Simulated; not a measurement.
# Several inputs for Ba₅V₃ClO₁₂

Cell: a measured structure from the Crystallography Open Database (COD), taken as it stands.

Space group P6_3/m (No. 176); a = 10.5565, c = 7.7584 Å, γ = 120.00°.

```
site  Wyckoff  site symmetry       x       y       z
 Ba1       4f            3..  0.3333  0.6667  0.9992
 Ba5       6h            m..  0.2569  0.0111  0.2500
   V       6h            m..  0.3711  0.4051  0.2500
  Cl       2b           -3..  0.0000  0.0000  0.0000
 O19       6h            m..  0.4697  0.5934  0.2500
 O25       6h            m..  0.4809  0.3274  0.2500
 O31      12i              1  0.2597  0.3541  0.0750
```

One atom of each set is listed.

Reference run. All values are calculated (DFT, PBE, plane waves and PAW, scalar-relativistic, 420 eV cutoff, Γ-centred 3×3×3 k-points, Fermi–Dirac smearing 0.02 eV), not measured.

It gives V_zz (10²¹ V/m²) Ba5 -9.54 (η 0.69), Cl 2.58 (η 0.00), V -2.39 (η 0.19), among others. Each of these runs changes the input as listed (caps on SCF iterations aside):

A. scf.n_extra_bands: not typed → 16
B. basis.ecutwfc: not typed → 250 eV

Problem. How does each run end, and how far do the gradients move?

Solution. 

```tsv
run	Ba5 V_zz (η)	Cl V_zz (η)	V V_zz (η)	largest change of a gradient tensor, all atoms	note
A	-9.54 (0.69)	2.58 (0.00)	-2.39 (0.19)	0.00	converged
B	-9.56 (0.67)	2.58 (0.00)	-2.14 (0.12)	0.26	converged; cutoff below the recommended one
```

Run B moves them most, on V (V_zz from -2.39 to -2.14); against its own size the tensor moves most on O31 among sites above 0.3 (by 0.25, V_zz from -1.09 to -1.13).

On the reference run: The largest force is 0.6 eV/Å, so the atoms aren't at the calculated equilibrium and relaxing them would move these values. Without spin–orbit coupling (the program notes it for Ba) the gradients can shift by some per cent, and by up to a factor of two, as the program warns.

Run times: 3 timed runs behind this (inputs of 42 atoms) needed 20 to 44 s of wall time each, on one thread of AMD EPYC 9R45 (Zen 5). Launch command: `dft run input.yaml --threads 1 --pin off --max-ram 3072MiB --backend cpu --events-out ev --progress --plain --runs-dir out`. The hosts were shared with other jobs. The program was a development build.
